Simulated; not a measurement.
O: no result

O is taken in the coordinates of a database entry, unrelaxed (space group P6_3/mmc), 4 atoms in the cell. Forces or pressure are large there, so the entry is far from the computed equilibrium and may be faulty or of a sample under other conditions. Source: COD entry 9017498, which need not be the ambient phase.

Theory: DFT, PBE, PAW, plane waves, scalar-relativistic in a development build ahead of 0.2.0.

```yaml
crystal:
  lattice:
    - [2.56099954, 0.0, 0.0]
    - [-1.28049977, 2.21789066, 0.0]
    - [0.0, 0.0, 6.575]
  atoms:
    - { symbol: O, position: [0.33333333, 0.66666667, 0.161] }
    - { symbol: O, position: [0.66666667, 0.33333333, 0.661] }
    - { symbol: O, position: [0.33333333, 0.66666667, 0.339] }
    - { symbol: O, position: [0.66666667, 0.33333333, 0.839] }
hamiltonian:
  xc: pbe
  pseudopotentials: { kind: paw }
basis:
  ecutwfc: 420
kpoints:
  mp_grid: { grid: [8, 8, 3] }
scf:
  occupations: { method: fermi_dirac, width: 0.03 }
  lower_state_search: "off"
  algorithm: density_mixing
  max_iter: 60
  mixing: { algorithm: anderson, ndim: 1, beta: 0.05, preconditioner: none }
output:
  forces: true
  stress: true
```

The starting density is a sum of atomic densities corrected by a trained network, so it is already close to self-consistency.

Command:
```sh
dft run input.yaml --threads 2 --pin off --max-ram 5120MiB --backend cpu --events-out ev --progress --plain --runs-dir out
```

It took 2.9 s on 2 threads of Intel(R) Xeon(R) Processor @ 2.50GHz (Skylake/Cascade Lake), on a shared host, peak memory 0.24 GiB.

```
iteration  Harris–Foulkes energy + 2259 (eV)  density residual (eV)
        1                             0.1211               1.52e-02
        2                             0.1204               1.29e-02
        3                             0.1206               1.11e-02
        4                             0.1208               9.51e-03
        5                             0.1210               8.18e-03
        6                             0.1211               7.04e-03
       12                             0.1213               2.93e-03
       17                             0.1212               1.45e-03
       22                             0.1210               7.34e-04
       28                             0.1209               3.35e-04
       33                             0.1208               1.79e-04
       39                             0.1206               8.65e-05
       44                             0.1206               4.81e-05
       49                             0.1206               2.72e-05
       55                             0.1206               1.39e-05
       56                             0.1206               1.25e-05
       57                             0.1205               1.12e-05
       58                             0.1205               1.00e-05
       59                             0.1205               8.97e-06
       60                             0.1205               8.04e-06
```

The run ends with: did not converge after 60 iterations: dr2 = 8.04e-6 (threshold 1.00e-7), under the density mixer `anderson` [...]

**Question.** What is going wrong, and which changes make it converge?

**Answer.** The residual is still falling at the end, but too slowly: by 3.3 decades in 60 iterations (from 1.5e-02 to 8.0e-06 eV); the run has run out of iterations. The setting at fault is “linear mixing, β 0.05, no preconditioner”: with the default settings (MSR1 mixing, preconditioner none) the same cell converges in 6 iterations, with no gap on the k-mesh. With simple mixing and a small β each step removes only a small part of the error. Changes that cure it: mixing history raised to 8 (9 iterations); β raised to 0.5 (9 iterations). No help: Kerker preconditioner added (still too slow, last residual 4e-04 eV).
